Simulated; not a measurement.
Te2W:

```
W Te
1.0
     3.49600    0.00000    0.00000
     0.00000    6.28200    0.00000
     0.00000    0.00000   14.07000
W Te
4 8
Direct
  0.00000 0.90050 0.50000
  0.50000 0.09950 0.00000
  0.50000 0.54140 0.51490
  0.00000 0.45860 0.01490
  0.50000 0.80020 0.36000
  0.00000 0.19980 0.86000
  0.00000 0.85170 0.11070
  0.50000 0.14830 0.61070
  0.50000 0.35590 0.15510
  0.00000 0.64410 0.65510
  0.00000 0.29410 0.40350
  0.50000 0.70590 0.90350
```

Base run:

- Program: an electronic-structure code
- Functional: revPBE
- Potentials or basis: built-in PAW
- Cutoff: 420 eV (not typed: the program's choice for these potentials)
- k mesh: 8 × 5 × 2
- Occupations: fermi-dirac, width 0.05 eV
- Spin: no spin polarisation

Its results: band gap on the k mesh none (metal or under the smearing width); pressure 3.9 GPa; largest force 0.290 eV/Å.

Task: The run is repeated on the same cell with these changes: functional from revPBE to RPBE. What comes out?

Result: Band gap on the k mesh none (metal or under the smearing width); pressure 4.5 GPa; largest force 0.319 eV/Å.

Caveats: spin-orbit coupling is left out, which moves the levels of the heavy elements; this functional lacks dispersion, which binds the layers, so the pressure and a relaxed spacing across them are unreliable; the PAW data sets come from PBE, with cores solved anew for the run's functional, which leaves a small shift of forces and pressure.

Wall time of the runs with 12 atoms in the input: RPBE band structure, 95 s; revPBE band structure, 96 s. They ran on 4 threads of Intel Xeon Platinum 8259CL (Skylake/Cascade Lake). The times give a sense of scale, and aren't a controlled comparison. The hosts were shared, so the times are rough. The program was a development build.
